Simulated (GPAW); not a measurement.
# Ti3GeC2 (P6_3/mmc) in GPAW: band structure with PBEsol

Aim: the band structure of Ti3GeC2 with PBEsol.

Program: GPAW 26.7.0. These are calculated values, not measurements. Logs are shortened: lines on timing, memory, paths and dates and some standing lists are left out, and cuts for length are marked. The log counts tension as positive stress, the text compression.

## (1) Starting point

Symmetry: P6_3/mmc, No. 194, hexagonal system. The conventional cell has a = 3.092 Å, b = 3.092 Å, c = 17.814 Å, α = 90.00°, β = 90.00°, γ = 120.00°. Ge (site symmetry -6m2) is surrounded by 6 Ti at 2.74 Å and 6 Ge at 3.09 Å. Ti (site symmetry -3m) is surrounded by 6 C at 2.20 Å. Ti (site symmetry 3m) has 3 C at 2.09 Å as nearest neighbours. C (site symmetry 3m) has 6 Ti at 2.09 to 2.20 Å as nearest neighbours.

The cell is a database's computed one.

## (2) Band structure, PBEsol

File run.py:

```python
from ase import Atoms
from ase.dft.bandgap import bandgap
from ase.io import write
from ase.units import GPa
from gpaw import GPAW, PW, setup_paths

setup_paths.insert(0, '.')

atoms = Atoms(['Ge', 'Ge', 'Ti', 'Ti', 'Ti', 'Ti', 'Ti', 'Ti', 'C', 'C', 'C', 'C'],
              cell=[[3.0923223034, 0.0, 0.0],
                    [-1.5461611517, 2.6780296715, 0.0],
                    [0.0, 0.0, 17.81360626]],
              scaled_positions=[[0.0, 0.0, 0.25],
                                [0.0, 0.0, 0.75],
                                [0.0, 0.0, 0.5],
                                [0.0, 0.0, 0.0],
                                [0.6666666667, 0.3333333333, 0.63299544],
                                [0.3333333333, 0.6666666667, 0.36700456],
                                [0.3333333333, 0.6666666667, 0.13299544],
                                [0.6666666667, 0.3333333333, 0.86700456],
                                [0.6666666667, 0.3333333333, 0.072022],
                                [0.3333333333, 0.6666666667, 0.927978],
                                [0.3333333333, 0.6666666667, 0.572022],
                                [0.6666666667, 0.3333333333, 0.427978]],
              pbc=True)

calc = GPAW(mode=PW(800),
            xc='PBEsol',
            kpts={'size': (7, 7, 1), 'gamma': True},
            occupations={'name': 'fermi-dirac', 'width': 0.05},
            nbands=85,
            convergence={'density': 1e-05, 'energy': 1e-05},
            maxiter=150,
            txt='gpaw.txt')
atoms.calc = calc
energy = atoms.get_potential_energy()
forces = atoms.get_forces()
stress = atoms.get_stress()
calc.write('gs.gpw')
write('result.traj', atoms)
print(f'Energy: {energy:.6f} eV')
print('Forces (eV/A):')
print(forces.round(4))
print('Stress (GPa):', (stress / GPa).round(3))
print('Fermi level:', round(calc.get_fermi_level(), 4), 'eV')
print(f'Gap: {bandgap(calc)[0]:.4f} eV, direct: {bandgap(calc, direct=True)[0]:.4f} eV')

path = atoms.cell.bandpath('GMKGALHA,LM,KH', npoints=60, eps=1e-4)
bs_calc = calc.fixed_density(kpts=path, symmetry='off', nbands=120,
                             convergence={'bands': 'CBM+6.0', 'eigenstates': 1e-6}, txt='bands.txt')
bs = bs_calc.band_structure()
bs.write('bs.json')
print(f'Gap on the path: {bandgap(bs_calc)[0]:.4f} eV')
```

Potentials or basis: PAW data sets generated in the run's folder for this functional, pw.

The run is started by

```sh
$ gpaw-setup -f PBEsol C Ge Ti
$ OMP_NUM_THREADS=1 python run.py
```

gpaw.txt:

```text
__  _  _
 | _ |_)|_||  |
 |__||  | ||/\| - 26.7.0

Input parameters:
  mode=PW(ecut=800.0),
  convergence={'density': 1e-05, 'energy': 1e-05},
  kpts=MonkhorstPack(size=(7, 7, 1), gamma=True),
  maxiter=150,
  nbands=85,
  occupations=Occupations(name='fermi-dirac', width=0.05),
  xc=XC(name='PBEsol')

Diagonalizing LCAO Hamiltonian
Converting LCAO to pw mode

         C

            Ti

       Ge

            Ti
         C

       Ti
            C
         Ti

       Ge
         Ti

            C

       Ti

Atoms  # Å, Bohr magnetons
|    | symbol |         x |        y |         z |    initial magnetic moments |
|----|--------|-----------|----------|-----------|-----------------------------|
|  0 |     Ge |  0.000000 | 0.000000 |  4.453402 | ( 0.0000,  0.0000,  0.0000) |
|  1 |     Ge |  0.000000 | 0.000000 | 13.360205 | ( 0.0000,  0.0000,  0.0000) |
|  2 |     Ti |  0.000000 | 0.000000 |  8.906803 | ( 0.0000,  0.0000,  0.0000) |
|  3 |     Ti |  0.000000 | 0.000000 |  0.000000 | ( 0.0000,  0.0000,  0.0000) |
|  4 |     Ti |  1.546161 | 0.892677 | 11.275932 | ( 0.0000,  0.0000,  0.0000) |
|  5 |     Ti | -0.000000 | 1.785353 |  6.537675 | ( 0.0000,  0.0000,  0.0000) |
|  6 |     Ti | -0.000000 | 1.785353 |  2.369128 | ( 0.0000,  0.0000,  0.0000) |
|  7 |     Ti |  1.546161 | 0.892677 | 15.444478 | ( 0.0000,  0.0000,  0.0000) |
|  8 |      C |  1.546161 | 0.892677 |  1.282972 | ( 0.0000,  0.0000,  0.0000) |
|  9 |      C | -0.000000 | 1.785353 | 16.530635 | ( 0.0000,  0.0000,  0.0000) |
| 10 |      C | -0.000000 | 1.785353 | 10.189775 | ( 0.0000,  0.0000,  0.0000) |
| 11 |      C |  1.546161 | 0.892677 |  7.623832 | ( 0.0000,  0.0000,  0.0000) |

Unit cell  # Å
| periodic |         x |        y |         z |   lengths |     angles |
|----------|-----------|----------|-----------|-----------|------------|
|      yes |  3.092322 | 0.000000 |  0.000000 |  3.092322 |  90.000000 |
|      yes | -1.546161 | 2.678030 |  0.000000 |  3.092322 |  90.000000 |
|      yes |  0.000000 | 0.000000 | 17.813606 | 17.813606 | 120.000000 |

Number of symmetries: 12
Symmetry operations  # r_c * U_cc + t_c -> r_c
|    | kind |            matrix            |
|----|------|------------------------------|
|  0 |  σ   |  1, 1, 0,  0,-1, 0,  0, 0, 1 |
|  1 |  S6  |  1, 1, 0, -1, 0, 0,  0, 0,-1 |
|  2 |  E   |  1, 0, 0,  0, 1, 0,  0, 0, 1 |
|  3 |  C2  |  1, 0, 0, -1,-1, 0,  0, 0,-1 |
|  4 |  C2  |  0, 1, 0,  1, 0, 0,  0, 0,-1 |
|  5 |  C3  |  0, 1, 0, -1,-1, 0,  0, 0, 1 |
|  6 |  S6  |  0,-1, 0,  1, 1, 0,  0, 0,-1 |
|  7 |  σ   |  0,-1, 0, -1, 0, 0,  0, 0, 1 |
|  8 |  σ   | -1, 0, 0,  1, 1, 0,  0, 0, 1 |
|  9 |  i   | -1, 0, 0,  0,-1, 0,  0, 0,-1 |
| 10 |  C3  | -1,-1, 0,  1, 0, 0,  0, 0, 1 |
| 11 |  C2  | -1,-1, 0,  0, 1, 0,  0, 0,-1 |

BZ-sampling:
  Number of BZ points: 49
  Number of IBZ points: 8

  Monkhorst-Pack size: [7, 7, 1]
  Monkhorst-Pack shift: [0, 0, 0]

K-points  # in reciprocal-cell coordinates
|   |                                coordinates |     weight |
|---|--------------------------------------------|------------|
| 0 | (  0.00000000,   0.00000000,   0.00000000) | 0.02040816 |
| 1 | (  0.14285714,   0.00000000,   0.00000000) | 0.12244898 |
| 2 | (  0.28571429,  -0.14285714,   0.00000000) | 0.12244898 |
| 3 | (  0.28571429,   0.00000000,   0.00000000) | 0.12244898 |
| 4 | (  0.42857143,  -0.14285714,   0.00000000) | 0.24489796 |
| 5 | (  0.42857143,   0.00000000,   0.00000000) | 0.12244898 |
| 6 | (  0.42857143,   0.28571429,   0.00000000) | 0.12244898 |
| 7 | (  0.42857143,   0.42857143,   0.00000000) | 0.12244898 |

Plane wave coefficients: 7623
Cutoff: 800.0 eV

Spin-components: 1 (collinear spins)
Bands:           85
Projectors:      66
Spin-degeneracy: 2
Datatype:        complex128

Parallelization:
  kpt:    1
  domain: 1
  band:   1

Density:
  Valence electrons: 96.0
  Components: 1
  Grid points: [ 21  21 120]
  Charge: 0.0  # |e|

Potential:
  Grid points: [ 21  21 120]

species:
  Ge:
    name:    Germanium
    Z:       32.0
    valence: 4
    core:    28
    charge:  0.0  # [|e|]
    compensation charges:
      type: gauss
      rc: 0.32  # [Å]
      lmax: 2
    cutoffs:
      filter: 1.77  # [Å]
      core: 3.42  # [Å]
    projectors
    | kind |    occ | energy [eV] | rcut [Å] |
    |------|--------|-------------|----------|
    |   4s |  2.000 |     -11.738 |    1.005 |
    |   4p |  2.000 |      -3.898 |    1.005 |
    |    s |        |      15.473 |    1.005 |
    |    p |        |      23.314 |    1.005 |
    |    d |        |       0.000 |    1.005 |

    Using partial waves for Ge as LCAO basis

  Ti:
    name:    Titanium
    Z:       22.0
    valence: 12
    core:    10
    charge:  0.0  # [|e|]
    compensation charges:
      type: gauss
      rc: 0.38  # [Å]
      lmax: 2
    cutoffs:
      filter: 2.23  # [Å]
      core: 1.02  # [Å]
    projectors
    | kind |    occ | energy [eV] | rcut [Å] |
    |------|--------|-------------|----------|
    |   3s |  2.000 |     -62.441 |    1.270 |
    |   4s |  2.000 |      -4.477 |    1.270 |
    |   3p |  6.000 |     -38.776 |    1.058 |
    |   4p |  0.000 |      -1.449 |    1.058 |
    |   3d |  2.000 |      -4.275 |    1.058 |
    |    d |        |      22.937 |    1.058 |

    Using partial waves for Ti as LCAO basis

  C:
    name:    Carbon
    Z:       6.0
    valence: 4
    core:    2
    charge:  0.0  # [|e|]
    compensation charges:
      type: gauss
      rc: 0.20  # [Å]
      lmax: 2
    cutoffs:
      filter: 1.14  # [Å]
      core: 1.14  # [Å]
    projectors
    | kind |    occ | energy [eV] | rcut [Å] |
    |------|--------|-------------|----------|
    |   2s |  2.000 |     -13.648 |    0.635 |
    |   2p |  2.000 |      -5.232 |    0.635 |
    |    s |        |      13.563 |    0.635 |
    |    p |        |      21.979 |    0.635 |
    |    d |        |       0.000 |    0.635 |

    Using partial waves for C as LCAO basis

Reference energy: -257389.853624  # eV

eigensolver:
  PPCG
  Converge bands: occupied
  niter=2

density mixing:
  MSR1-Mixer
  Pratt-step length: 0.05
  Maximum mixing coefficient: 0.75
  Old densities: 10
  SVD Regularization: 0.005
  Good broyden scale: 1.0
  Trust region scale: 1.0
  Backstep threshold: 4.0
  History deletion threshold: 6.0
  Fourier metric: weight=20.0, sigma=0.015

occupation numbers:
  Fermi-Dirac:
    width: 0.0500  # eV

poisson solver:
  ecut: 6400.0  # eV

xc functional:
  name: PBEsol with 2 nearest neighbor stencil

convergence criteria:
- Maximum integral of absolute [dens]ity change: 1e-05 electrons / valence electron
- Maximum [total energy] change in last 3 cyles: 1e-05 eV / valence electron
- Maximum integral of absolute [eigenst]ate change: 4e-08 eV^2 / valence electron
maximum number of iterations: 150

SCF iterations
|iter     | |      energy | eigst |  dens |
|---------|-|-------------|-------|-------|
|iter:   1| | -114.714003 | +0.32 |       |
|iter:   2| | -109.833768 | -1.21 | -0.91 |
|iter:   3| | -105.068974 | -0.40 | -0.99 |
|iter:   4| | -102.913705 | -1.39 | -1.22 |
|iter:   5| | -102.689356 | -2.48 | -1.56 |
|iter:   6| | -102.731752 | -2.56 | -1.78 |
|iter:   7| | -102.724269 | -2.94 | -2.10 |
|iter:   8| | -102.720006 | -3.60 | -2.61 |
|iter:   9| | -102.719979 | -4.53 | -3.16 |
|iter:  10| | -102.720375c| -5.43 | -3.60 |
|iter:  11| | -102.719984c| -6.28 | -3.21 |
|iter:  12| | -102.719992c| -6.81 | -4.06 |
|iter:  13| | -102.719992c| -7.59c| -4.72 |
|iter:  14| | -102.719992c| -8.05c| -5.27c|

Converged in 14 steps
Energy contributions relative to reference atoms: (reference = -257389.853624)

Energy contributions:
  Kinetic:          94.824946
  Coulomb:         -97.707002
  Zero:              0.400324
  External:          0.000000
  Xc:             -100.218727
  Entropy:          -0.039066
  Spinorbit:         0.000000
  ----------------------------
  Free energy:    -102.739525
  Extrapolated:   -102.719992

dipole moment: (-20.008674, -34.656040, -57.054803)  # |e|*Ang

Fermi level: 9.735
Eigenvalues  # (at kpt = [0.000, 0.000, 0.000])
| band index |      eig [eV] | occ [0-2] |
|------------|---------------|-----------|
|          0 |       -46.792 |     2.000 |
|        ... |               |           |
|         36 |         6.873 |     2.000 |
|         37 |         7.024 |     2.000 |
|         38 |         7.286 |     2.000 |
|         39 |         8.027 |     2.000 |
|         40 |         8.027 |     2.000 |
|         41 |         8.073 |     2.000 |
[... 8 lines left out ...]
|         50 |        11.128 |     0.000 |
|         51 |        11.128 |     0.000 |
|        ... |               |           |
|         84 |        21.762 |     0.000 |

No gap
No difference between direct/indirect transitions

Forces  # eV/Ang
|        x |        y |        z |
|----------|----------|----------|
|  0.00000 |  0.00000 | -0.00027 |  # Ge   0
|  0.00000 |  0.00000 |  0.00027 |  # Ge   1
|  0.00000 |  0.00000 |  0.00000 |  # Ti   2
|  0.00000 |  0.00000 |  0.00000 |  # Ti   3
| -0.00000 | -0.00000 | -0.07630 |  # Ti   4
|  0.00000 |  0.00000 |  0.07630 |  # Ti   5
| -0.00000 |  0.00000 | -0.07529 |  # Ti   6
| -0.00000 |  0.00000 |  0.07529 |  # Ti   7
|  0.00000 |  0.00000 | -0.06387 |  # C    8
| -0.00000 | -0.00000 |  0.06387 |  # C    9
|  0.00000 |  0.00000 | -0.06422 |  # C   10
|  0.00000 |  0.00000 |  0.06422 |  # C   11

Stress tensor  # eV/Ang^3
|        x |         y |        z |
|----------|-----------|----------|
| 0.025671 | -0.000000 | 0.000000 |
| 0.000000 |  0.025671 | 0.000000 |
| 0.000000 |  0.000000 | 0.028268 |

# Writing to gs.gpw (mode='')
```

Wall time 17 min (1 thread of Arm Neoverse V1, shared host); peak memory 1.6 GiB.

Results:

```yaml
Free_energy: -102.7395 eV
Pressure: -4.3 GPa
Largest_force: 0.076 eV/Å
Band_gap_along_the_path: none (metal or under the smearing width)
```

Forces in eV/Å, atoms in the order of the input:
```
Ge   0.000  0.000  0.000
Ge   0.000  0.000  0.000
Ti   0.000  0.000  0.000
Ti   0.000  0.000  0.000
Ti   0.000  0.000 -0.076
Ti   0.000  0.000  0.076
Ti   0.000  0.000 -0.075
Ti   0.000  0.000  0.075
C    0.000  0.000 -0.064
C    0.000  0.000  0.064
C    0.000  0.000 -0.064
C    0.000  0.000  0.064
```

Levels at the corners of the path, in eV from the Fermi level:
```csv
point,band 44,band 45,band 46,band 47,band 48,band 49,band 50,band 51,band 52,band 53
Γ,-1.34,0.43,0.48,0.48,0.50,0.50,0.60,1.39,1.39,1.47
M,-2.01,-1.85,-1.78,-1.69,-1.61,1.37,1.45,1.53,1.91,1.94
K,-2.68,-2.22,-2.22,-2.08,-2.05,0.16,0.16,1.03,1.25,1.86
Γ,-1.34,0.43,0.48,0.48,0.50,0.50,0.60,1.39,1.39,1.47
A,-1.69,0.49,0.49,0.49,0.49,0.52,0.52,1.45,1.45,1.45
L,-2.06,-1.81,-1.81,-1.65,-1.65,1.47,1.47,1.57,1.57,2.11
H,-2.55,-2.25,-2.25,-2.06,-2.06,0.16,0.16,1.13,1.13,1.78
A,-1.69,0.49,0.49,0.49,0.49,0.52,0.52,1.45,1.45,1.45
L,-2.06,-1.81,-1.81,-1.65,-1.65,1.47,1.47,1.57,1.57,2.11
M,-2.01,-1.85,-1.78,-1.69,-1.61,1.37,1.45,1.53,1.91,1.94
K,-2.68,-2.22,-2.22,-2.08,-2.05,0.16,0.16,1.03,1.25,1.86
H,-2.55,-2.25,-2.25,-2.06,-2.06,0.16,0.16,1.13,1.13,1.78
```

## (3) For comparison

An earlier run on the cell as given: functional PBEsol; potentials or basis PAW data sets generated in the run's folder for this functional; cutoff 800 eV; basis pw; k mesh 10 × 10 × 2; occupations fermi-dirac, width 0.05 eV; no spin polarisation.

- Pressure: -4.4 GPa
- Largest force: 0.225 eV/Å
- Band gap on the k mesh: none (metal or under the smearing width)
